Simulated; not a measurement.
**Al2Ru: iterations to self-consistency**

Theory: DFT PBE, scalar-relativistic, plane waves, PAW.

```yaml
crystal:
  lattice:
    - [0.00000, 3.98984, 4.39153]
    - [2.35247, 0.00000, 4.39153]
    - [2.35247, 3.98984, 0.00000]
  atoms:
    - { symbol: Al, position: [0.07906, 0.42094, 0.07906] }
    - { symbol: Al, position: [0.42094, 0.07906, 0.42094] }
    - { symbol: Al, position: [0.17094, 0.82906, 0.17094] }
    - { symbol: Al, position: [0.82906, 0.17094, 0.82906] }
    - { symbol: Ru, position: [0.75000, 0.75000, 0.75000] }
    - { symbol: Ru, position: [0.50000, 0.50000, 0.50000] }
```

- plane-wave cutoff: 420 eV
- Γ-centred k-mesh: 10×10×10
- occupation rule: Gaussian smearing, 0.01 eV
- spin treatment: unpolarised

Each run starts from superposed atomic densities and uses Broyden mixing with its automatic preconditioner, at most 120 iterations and the default threshold on the density residual; only the length of the Broyden history differs.

**Question.** Order these values of the length of the Broyden history from fewest iterations to most.
A. 16
B. 3
C. 2
D. 1

**Answer.** A (8 iterations), B (9 iterations), C (11 iterations), D (12 iterations).

| length of the Broyden history | iterations | converged | density residual (eV) at iterations 1, 3, 5 |
| --- | --- | --- | --- |
| 1 | 12 | yes | 8.1 0.27 0.0018 |
| 2 | 11 | yes | 8.1 0.27 0.00082 |
| 3 | 9 | yes | 8.1 0.27 0.00063 |
| 16 | 8 | yes | 8.1 0.24 0.00026 |

Cost: 4 runs of about 2 core-minutes in all, on Intel Xeon Platinum 8259CL (Skylake/Cascade Lake) (shared hosts).